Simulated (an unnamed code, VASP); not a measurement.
**H4C in VASP and in the unnamed code**

Contents of INCAR:

```
SYSTEM = H4C
PREC = Accurate
ENCUT = 520
EDIFF = 1E-6
ISMEAR = 0
SIGMA = 0.05
LREAL = .False.
LASPH = .True.
NELM = 100
ALGO = Fast
ISIF = 2
LWAVE = .False.
LCHARG = .False.
GGA = CA
NBANDS = 12
```

KPOINTS

```
Automatic mesh
0
Gamma
  6 6 6
  0 0 0
```

The input POSCAR:

```
H4C
1.0
   -2.4789246809      2.4789246809      2.4789246809
    2.4789246809     -2.4789246809      2.4789246809
    2.4789246809      2.4789246809     -2.4789246809
H C
4 1
Direct
    0.0000000000      0.0000000000      0.7463128700
    0.7463128700      0.0000000000      0.0000000000
    0.0000000000      0.7463128700      0.0000000000
    0.2536871300      0.2536871300      0.2536871300
    0.0302550540      0.0302550540      0.0000000000
```

Input for the unnamed code:

```yaml
crystal:
  lattice:
    - [-2.4789246809, 2.4789246809, 2.4789246809]
    - [2.4789246809, -2.4789246809, 2.4789246809]
    - [2.4789246809, 2.4789246809, -2.4789246809]
  atoms:
    - { symbol: H, position: [0.0, 0.0, 0.74631287] }
    - { symbol: H, position: [0.74631287, 0.0, 0.0] }
    - { symbol: H, position: [0.0, 0.74631287, 0.0] }
    - { symbol: H, position: [0.25368713, 0.25368713, 0.25368713] }
    - { symbol: C, position: [0.030255054, 0.030255054, 0.0] }
basis:
  ecutwfc: 420
kpoints:
  mp_grid: { grid: [6, 6, 6] }
hamiltonian:
  xc: lda
scf:
  occupations: { method: gaussian, width: 0.05 }
output:
  forces: true
  stress: true
  eigenvalues: true
```

Change from the starting cell: all C atoms moved +0.150 Å, as atom 5 along Cartesian [0 0 1].

Alike in both runs: task single point; functional LDA; k mesh 6 × 6 × 6; occupations gaussian, width 0.05 eV; no spin polarisation.

```csv
,VASP,unnamed code
version,VASP 6.6.1,unnamed code
potentials or method,"VASP PAW LDA potentials, release 64 (H, C)","scalar-relativistic, plane waves, PAW"
plane-wave cutoff (eV),520,420
valence electrons in the cell,8,8
```

|  | VASP | unnamed code | unnamed code less VASP |
| --- | --- | --- | --- |
| gap on the k mesh at the Fermi level (eV) | 6.27 | 6.27 | +0.002 |
| least direct gap on the mesh (eV) | 6.27 | 6.27 | +0.002 |
| pressure (GPa) | 1.7 | 1.7 | +0.03 |
| largest component of the traceless stress (GPa) | 9.29 | 9.32 | +0.026 |
| rms of the force components (eV/Å) | 2.380 | 2.390 | +0.0100 |

Atom by atom the forces differ by 0.022 eV/Å (rms over components).

Caveats: forces of over 1 eV/Å show positions far from the minimum, so gaps and moduli don't describe the material at rest. A k mesh can miss the band edges.

How long it took:

|  | VASP | unnamed code |
| --- | --- | --- |
| wall time | not given | 1.1 s |
| run on | 1 core | 1 thread |
| processor | Intel Xeon 6975P-C (Granite Rapids) | not recorded |
| launch command | `mpirun -np 1 vasp_std > vasp.out` | `dft run input.yaml --threads 1 --pin off --max-ram 1228MiB --backend cpu --events-out ev --progress --plain --runs-dir out` |

Each time is that of a single run on a shared host, so it is rough. A time includes anything else that the run computed. The unnamed code was a development build.
